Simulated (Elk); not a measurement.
# HfB (Fm-3m) in Elk: equation of state, part 2 of 2

Elk 11.2.3 (patched build). Earlier steps stand in the parts before.

## Step 7: Equation of state, PBEsol, 13.07 Å³/atom (volume scaled by 1.06)

The input, elk.in:

```
tasks
  0

xctype
  22

rgkmax
  10.0

gmaxvr
  20.0

lmaxapw
  10

lmaxo
  8

nrmtscf
  1.5

nxlo
  2

lorbcnd
  .true.

nempty
  8

epspot
  1e-06

epsengy
  1e-05

maxscl
  120

stype
  3

swidth
  0.001837466

tforce
  .true.

sppath
  './'

avec
  0.00000000000 4.45088256121 4.45088256121
  4.45088256121 0.00000000000 4.45088256121
  4.45088256121 4.45088256121 0.00000000000

atoms
  2
  'Hf.in'
  1
  0.5000000000 0.5000000000 0.5000000000   0.000 0.000 0.000
  'B.in'
  1
  0.0000000000 0.0000000000 0.0000000000   0.000 0.000 0.000

ngridk
  10 10 10
```

The input, Hf.in:

```
 'Hf'                                       : spsymb
 'hafnium'                                  : spname
  -72.0000                                  : spzn
   325367.3659                              : spmass
  0.235702E-06    2.4800    52.7922    700    : rminsp, rmt, rmaxsp, nrmt
  21                                        : nstsp
   1   0   1   2.00000  T                   : nsp, lsp, ksp, occsp, spcore
   2   0   1   2.00000  T
   2   1   1   2.00000  T
   2   1   2   4.00000  T
   3   0   1   2.00000  T
   3   1   1   2.00000  T
   3   1   2   4.00000  T
   3   2   2   4.00000  T
   3   2   3   6.00000  T
   4   0   1   2.00000  T
   4   1   1   2.00000  T
   4   1   2   4.00000  T
   4   2   2   4.00000  T
   4   2   3   6.00000  T
   4   3   3   6.00000  F
   4   3   4   8.00000  F
   5   0   1   2.00000  F
   5   1   1   2.00000  F
   5   1   2   4.00000  F
   5   2   2   2.00000  F
   6   0   1   2.00000  F
   1                                        : apword
    0.1500   0  F                           : apwe0, apwdm, apwve
   0                                        : nlx
   7                                        : nlorb
   0   2                                    : lorbl, lorbord
    0.1500   0  F                           : lorbe0, lorbdm, lorbve
    0.1500   1  F
   1   2                                    : lorbl, lorbord
    0.1500   0  F                           : lorbe0, lorbdm, lorbve
    0.1500   1  F
   2   2                                    : lorbl, lorbord
    0.1500   0  F                           : lorbe0, lorbdm, lorbve
    0.1500   1  F
   3   2                                    : lorbl, lorbord
    0.1500   0  F                           : lorbe0, lorbdm, lorbve
    0.1500   1  F
   3   2                                    : lorbl, lorbord
    0.1500   0  F                           : lorbe0, lorbdm, lorbve
   -0.5852   0  T
   0   2                                    : lorbl, lorbord
    0.1500   0  F                           : lorbe0, lorbdm, lorbve
   -2.4529   0  T
   1   2                                    : lorbl, lorbord
    0.1500   0  F                           : lorbe0, lorbdm, lorbve
   -1.2221   0  T
```

The input, B.in:

```
 'B'                                        : spsymb
 'boron'                                    : spname
  -5.00000                                  : spzn
   19707.24742                              : spmass
  0.894427E-06    1.5900    45.4840    300    : rminsp, rmt, rmaxsp, nrmt
   3                                        : nstsp
   1   0   1   2.00000  T                   : nsp, lsp, ksp, occsp, spcore
   2   0   1   2.00000  F
   2   1   1   1.00000  F
   1                                        : apword
    0.1500   0  F                           : apwe0, apwdm, apwve
   0                                        : nlx
   2                                        : nlorb
   0   2                                    : lorbl, lorbord
    0.1500   0  F                           : lorbe0, lorbdm, lorbve
    0.1500   1  F
   1   2                                    : lorbl, lorbord
    0.1500   0  F                           : lorbe0, lorbdm, lorbve
    0.1500   1  F
```

Potentials or basis: APW+lo converged.

Launch:

```console
OMP_NUM_THREADS=2 elk
```

INFO.OUT:

```text
┌─────────────────────────┐
│ Elk code version 11.2.3 │
└─────────────────────────┘

All units are atomic (Hartree, Bohr, etc.)

┌─────────────────────────────────────────────────┐
│ Ground-state run starting from atomic densities │
└─────────────────────────────────────────────────┘

Lattice vectors :
   0.000000000       4.450882561       4.450882561
   4.450882561       0.000000000       4.450882561
   4.450882561       4.450882561       0.000000000

Reciprocal lattice vectors :
 -0.7058358899      0.7058358899      0.7058358899
  0.7058358899     -0.7058358899      0.7058358899
  0.7058358899      0.7058358899     -0.7058358899

Unit cell volume      :    176.3471323
Brillouin zone volume :    1.406601912

Muffin-tin inner radius fraction :   0.1000000000E-01

Nuclei treated as point charges

Species : 1 (Hf)
 parameters loaded from : Hf.in
 name : hafnium
 nuclear charge    :   -72.00000000
 electronic charge :    72.00000000
 atomic mass :    325367.3659
 muffin-tin radius :    2.480000000
 number of radial points in muffin-tin :   1049
 inner part over the whole radius :   0.9871890292E-02
 number on inner part of muffin-tin    :    757
 approximate nuclear radius :   0.1000320365E-03
 number of mesh points to nuclear radius :    409
 atomic positions (lattice), magnetic fields (Cartesian) :
  1 :   0.00000000  0.00000000  0.00000000    0.00000000  0.00000000  0.00000000

Species : 2 (B)
 parameters loaded from : B.in
 name : boron
 nuclear charge    :   -5.000000000
 electronic charge :    5.000000000
 atomic mass :    19707.24742
 muffin-tin radius :    1.590000000
 number of radial points in muffin-tin :    449
 inner part over the whole radius :   0.9815053285E-02
 number on inner part of muffin-tin    :    309
 approximate nuclear radius :   0.4534157419E-04
 number of mesh points to nuclear radius :    132
 atomic positions (lattice), magnetic fields (Cartesian) :
  1 :   0.50000000  0.50000000  0.50000000    0.00000000  0.00000000  0.00000000

Total number of atoms per unit cell :    2
Total muffin-tin volume :    80.72917550
 ratio of muffin-tin to unit cell volume :   0.4577855871

Spin treatment :
 spin-unpolarised

Number of Bravais lattice symmetries :   48
Number of crystal symmetries         :   48
Crystal has inversion symmetry
Real symmetric eigensolver will be used

k-point grid :     10    10    10
k-point offset :    0.000000000       0.000000000       0.000000000
k-point set is reduced with full crystal symmetry group
Total number of k-points :       47

Muffin-tin radius times maximum |G+k| :    10.00000000
 using average radius
Maximum |G+k| for APW functions       :    4.914004914
Maximum (1/2)|G+k|²                   :    12.07372215
Maximum |G| for potential and density :    20.00000000
Constant for pseudocharge density :   12
 order of it for each species :   19  19
 order of it for pair densities of each species (exact exchange by exxq0 0: 21) :   19  12
Radial integration step length :    1

G-vector grid sizes :     42    42    42
Number of G-vectors :    23589

Maximum angular momentum used for
 APW functions            :   10
 outer part of muffin-tin :    8
 inner part of muffin-tin :    2

Total nuclear charge    :   -77.00000000
Total core charge       :    48.00000000
Total valence charge    :    29.00000000
Total excess charge     :    0.000000000
Total electronic charge :    77.00000000

Effective Wigner radius, rₛ :   0.8177044397

Number of empty states         :     16
Total number of valence states :     31
Total number of core states    :     48

Conduction state local-orbitals added automatically
Third-order local-orbitals added for an l without core states : F
Total number of local-orbitals :    225

Exchange-correlation functional :     22     0     0
 PBEsol, Phys. Rev. Lett. 100, 136406 (2008)
 gradient requirement :    1
 generalised gradient approximation (GGA)

Smearing type :    3
[... 16 lines left out ...]

Energies :
 Fermi                       :     0.22251677886334
 sum of occupied eigenvalues :     -9237.8346074742
 electron kinetic            :      16899.889356213
 core electron kinetic       :      16363.820698498
 Coulomb                     :     -31709.487945748
 Coulomb potential           :     -25741.225931979
 nuclear-nuclear             :     -1385.5203929856
 electron-nuclear            :     -34929.073926632
 Madelung                    :     -18838.874979758
 xc potential                :     -396.49803170750
 exchange                    :     -303.95851103573
 correlation                 :     -5.0522748316833
 electron entropic           :    -0.20842612069468E-03
 total energy                :     -15118.609583828

Density of states at Fermi energy :    15.00789774
 (states/Hartree/unit cell)
[... 6 lines left out ...]
Charges :
 core                        :    48.00000000
 valence                     :    29.00000000
 interstitial                :    3.681491086
 muffin-tins (core leakage)
  species : 1 (Hf)
   atom 1                    :    69.48093673     (  0.3167534125E-05)
  species : 2 (B)
   atom 1                    :    3.837572181     (  0.2997926875E-03)
 total in muffin-tins        :    73.31850891
 total calculated charge     :    76.99964784
 total charge                :    77.00000000
 error                       :   0.3521648094E-03

┌─────────────────┐
│ Loop number : 2 │
└─────────────────┘

Energies :
 Fermi                       :     0.22426170843412
 sum of occupied eigenvalues :     -9237.9202132663
 electron kinetic            :      16899.505712323
 core electron kinetic       :      16363.369348812
 Coulomb                     :     -31709.748128857
 Coulomb potential           :     -25740.964853425
 nuclear-nuclear             :     -1385.5203929856
 electron-nuclear            :     -34929.852764979
 Madelung                    :     -18839.265702145
 xc potential                :     -396.46107216397
 exchange                    :     -303.96977953552
 correlation                 :     -5.0525978727615
 electron entropic           :    -0.21170890187098E-03
 total energy                :     -15119.265005651

Density of states at Fermi energy :    15.35743038
 (states/Hartree/unit cell)
[... 6 lines left out ...]
Charges :
 core                        :    48.00000000
 valence                     :    29.00000000
 interstitial                :    3.681423319
 muffin-tins (core leakage)
  species : 1 (Hf)
   atom 1                    :    69.48918576     (  0.3158635458E-05)
  species : 2 (B)
   atom 1                    :    3.829390924     (  0.3000560928E-03)
 total in muffin-tins        :    73.31857668
 total calculated charge     :    76.99964860
 total charge                :    77.00000000
 error                       :   0.3514047572E-03

RMS change in Kohn-Sham potential (target) :    2.418003398     (  0.1000000000E-05)
Absolute change in total energy (target)   :   0.6554218231     (  0.1000000000E-04)

[... 14 loops left out; their totals and residuals stand in TOTENERGY.OUT and RMSDVS.OUT ...]

┌──────────────────┐
│ Loop number : 17 │
└──────────────────┘

Energies :
 Fermi                       :     0.39890198537546
 sum of occupied eigenvalues :     -9231.5390447030
 electron kinetic            :      16907.205030297
 core electron kinetic       :      16364.424409508
 Coulomb                     :     -31715.925953094
 Coulomb potential           :     -25731.463319265
 nuclear-nuclear             :     -1385.5203929856
 electron-nuclear            :     -34951.506144732
 Madelung                    :     -18850.194293462
 xc potential                :     -407.28075573490
 exchange                    :     -304.26245196144
 correlation                 :     -5.0639826062652
 electron entropic           :    -0.47423332106315E-03
 total energy                :     -15118.047831598

Density of states at Fermi energy :    45.49184968
 (states/Hartree/unit cell)
[... 6 lines left out ...]
Charges :
 core                        :    48.00000000
 valence                     :    29.00000000
 interstitial                :    3.657846406
 muffin-tins (core leakage)
  species : 1 (Hf)
   atom 1                    :    69.84325616     (  0.2903751721E-05)
  species : 2 (B)
   atom 1                    :    3.498897437     (  0.3042253838E-03)
 total in muffin-tins        :    73.34215359
 total calculated charge     :    76.99967591
 total charge                :    77.00000000
 error                       :   0.3240930790E-03

RMS change in Kohn-Sham potential (target) :   0.2527218358E-07 (  0.1000000000E-05)
Absolute change in total energy (target)   :   0.5638132279E-05 (  0.1000000000E-04)

Convergence targets achieved

┌──────────────────┐
│ Loop number : 18 │
└──────────────────┘

Energies :
 Fermi                       :     0.39890199170565
 sum of occupied eigenvalues :     -9231.5390446419
 electron kinetic            :      16907.205030649
 core electron kinetic       :      16364.424409582
 Coulomb                     :     -31715.925953634
 Coulomb potential           :     -25731.463319337
 nuclear-nuclear             :     -1385.5203929856
 electron-nuclear            :     -34951.506145732
 Madelung                    :     -18850.194293965
 xc potential                :     -407.28075595370
 exchange                    :     -304.26245197571
 correlation                 :     -5.0639826063524
 electron entropic           :    -0.47423332430247E-03
 total energy                :     -15118.047831800

Density of states at Fermi energy :    45.49185010
 (states/Hartree/unit cell)
[... 6 lines left out ...]
Charges :
 core                        :    48.00000000
 valence                     :    29.00000000
 interstitial                :    3.657846405
 muffin-tins (core leakage)
  species : 1 (Hf)
   atom 1                    :    69.84325616     (  0.2903751827E-05)
  species : 2 (B)
   atom 1                    :    3.498897435     (  0.3042253842E-03)
 total in muffin-tins        :    73.34215360
 total calculated charge     :    76.99967591
 total charge                :    77.00000000
 error                       :   0.3240930782E-03

┌──────────────────────────────┐
│ Self-consistent loop stopped │
└──────────────────────────────┘

Warning : core states of species 2 leak from the muffin-tin :   0.3042253842E-03

Wrote STATE.OUT

Warning : forces can be off the total's slope at a low rgkmax or by a GGA

Forces :
 species :    1 (Hf)
  atom :    1
   Hellmann-Feynman          :    -0.00000000    0.00000000    0.00000000
   IBS                       :     0.00000000   -0.00000000   -0.00000000
   total force               :    -0.00000000    0.00000000   -0.00000000
   total magnitude           :     0.00000000
 species :    2 (B)
  atom :    1
   Hellmann-Feynman          :    -0.00000000    0.00000000    0.00000000
   IBS                       :     0.00000000   -0.00000000    0.00000000
   total force               :     0.00000000   -0.00000000    0.00000000
   total magnitude           :     0.00000000
```

Run time: 52 s. Hardware: 2 threads of Arm Neoverse V2, shared host; peak memory 0.16 GiB.

What came out:

- Free energy: -411383.0388 eV
- Band gap on the k mesh: none (metal or under the smearing width)
- Density of states at the Fermi level: 1.67 states/eV per cell

Caveat: some core charge leaks from the spheres.

## Step 8: Equation of state, PBEsol

Potentials or basis: APW+lo converged.

This step only gathers the single runs of the series.

Results:

```
Equilibrium volume : 13.72 Å³/atom (rough: see the caveat)
Bulk modulus       : 177 GPa (rough)
```

Energy against volume, from the lowest point:
```tsv
volume (Å³/atom)	energy (meV/atom)
11.587	221.86
11.833	163.30
12.080	114.44
12.326	74.40
12.573	42.43
12.819	17.84
13.066	0.00
```

Caveat: the minimum lies near or beyond the end of the volumes run. Spin-orbit coupling is left out, which matters for the levels of Hf.
